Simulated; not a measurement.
# ZnGeP2: ab initio molecular dynamics

The calculation used an electronic-structure code, DFT PBEsol, scalar-relativistic, plane waves, PAW. The runs took a 420 eV cutoff, a shifted (0.5, 0.5, 0.5 steps) 2×2×2 mesh and Fermi–Dirac smearing (0.22 eV). The mesh is coarse. No spin polarisation.

16 atoms, starting at 1.10 times the perfect crystal's volume (space group I-42d, the cell as given, not relaxed at this level); constant energy, velocities drawn at 2600 K, fixed cell; 30 steps of 12 fs. The run is short and not equilibrated. The time step is too long for these atoms, so the motion is inaccurate.

First frame:

```
Zn Ge P
1.0
     2.81812   -2.81812    5.55367
     2.81812   -2.81812   -5.55367
     5.63625    5.63625    0.00000
Zn Ge P
4 4 8
Direct
  0.00000 0.00000 0.00000
  0.50000 0.50000 0.50000
  0.00000 0.50000 0.25000
  0.50000 0.00000 0.75000
  0.50000 0.50000 0.00000
  0.00000 0.00000 0.50000
  0.50000 0.00000 0.25000
  0.00000 0.50000 0.75000
  0.13200 0.88200 0.25700
  0.63200 0.38200 0.75700
  0.63200 0.88200 0.49300
  0.13200 0.38200 0.99300
  0.61800 0.36800 0.24300
  0.11800 0.86800 0.74300
  0.61800 0.86800 0.00700
  0.11800 0.36800 0.50700
```

```
Mean temperature over the second half                                                                                                                                                                                                                                                    : 1304 K
Mean pressure over the second half (kinetic part included)                                                                                                                                                                                                                               : -4.7 GPa
Mean potential energy above the perfect crystal (as given, at volume ratio 1; besides heat the difference comes from the volume, 10 % larger, and the crystal's own forces of up to 0.72 eV/Å and pressure of -0.8 GPa; its own run had another smearing, without effect beside its gap) : 220 meV/atom
Drift of the conserved energy over the run                                                                                                                                                                                                                                               : 14 meV/atom
Mean-square drift of Ge from first to last step (mean shift of all atoms removed)                                                                                                                                                                                                        : 0.12 Å²
Mean-square drift of P from first to last step (mean shift of all atoms removed)                                                                                                                                                                                                         : 0.13 Å²
Mean-square drift of Zn from first to last step (mean shift of all atoms removed)                                                                                                                                                                                                        : 0.16 Å²
```

Pair distribution functions g(r), second half of the run, up to half the cell's height:

| r (Å) | Ge-P | P-P | P-Zn | Zn-Zn |
| --- | --- | --- | --- | --- |
| 1.95 | 0.0 | 0.0 | 0.0 | 0.0 |
| 2.05 | 0.0 | 0.0 | 0.3 | 0.0 |
| 2.15 | 0.6 | 0.0 | 0.9 | 0.0 |
| 2.25 | 3.8 | 0.0 | 3.0 | 0.0 |
| 2.35 | 7.3 | 0.0 | 5.2 | 0.0 |
| 2.45 | 6.7 | 0.0 | 4.2 | 0.0 |
| 2.55 | 3.5 | 0.0 | 4.6 | 0.0 |
| 2.65 | 1.1 | 0.0 | 3.1 | 0.0 |
| 2.75 | 0.7 | 0.0 | 1.0 | 0.0 |
| 2.85 | 0.2 | 0.0 | 0.5 | 0.0 |
| 2.95 | 0.0 | 0.0 | 0.2 | 0.0 |
| 3.05 | 0.1 | 0.0 | 0.0 | 0.0 |
| 3.15 | 0.0 | 0.1 | 0.0 | 0.2 |

Along the run (potential energy from its first value; pressure with the kinetic part):

```tsv
t (fs)	T (K)	ΔE_pot (meV/atom)	P (GPa)
0.0	2600	0.0	-5.2
12.0	2032	77.8	-4.4
24.0	1191	188.5	-3.4
36.0	954	213.1	-3.5
48.0	995	204.0	-3.9
60.0	890	219.6	-4.1
72.0	792	231.6	-4.4
84.0	844	226.3	-4.7
96.0	1076	195.7	-5.2
108.0	1252	173.2	-5.5
120.0	1221	178.1	-5.3
132.0	1125	191.8	-5.2
144.0	1138	189.1	-5.3
156.0	1162	184.7	-5.4
168.0	1087	196.5	-5.1
180.0	1154	189.7	-4.8
192.0	1493	145.5	-4.8
204.0	1853	99.7	-5.0
216.0	1897	91.5	-5.0
228.0	1518	143.9	-4.5
240.0	1225	179.6	-4.0
252.0	1214	179.2	-4.1
264.0	1282	169.1	-4.4
276.0	1124	188.0	-4.7
288.0	920	218.7	-4.8
300.0	1022	202.2	-5.0
312.0	1150	188.0	-4.9
324.0	1312	167.6	-4.7
336.0	1378	156.6	-4.7
348.0	1197	183.8	-4.5
360.0	1127	192.5	-5.0
```

Wall times with 16 atoms in the input: PBEsol single point, 3.1 s; PBEsol dynamics run, 97 s. They ran on 4 threads (processor not recorded). Launch command: `dft run input.yaml --threads 4 --pin off --max-ram 5120MiB --backend cpu --events-out ev --progress --plain --runs-dir out`. The times give a sense of scale, and aren't a controlled comparison. The program was a development build.
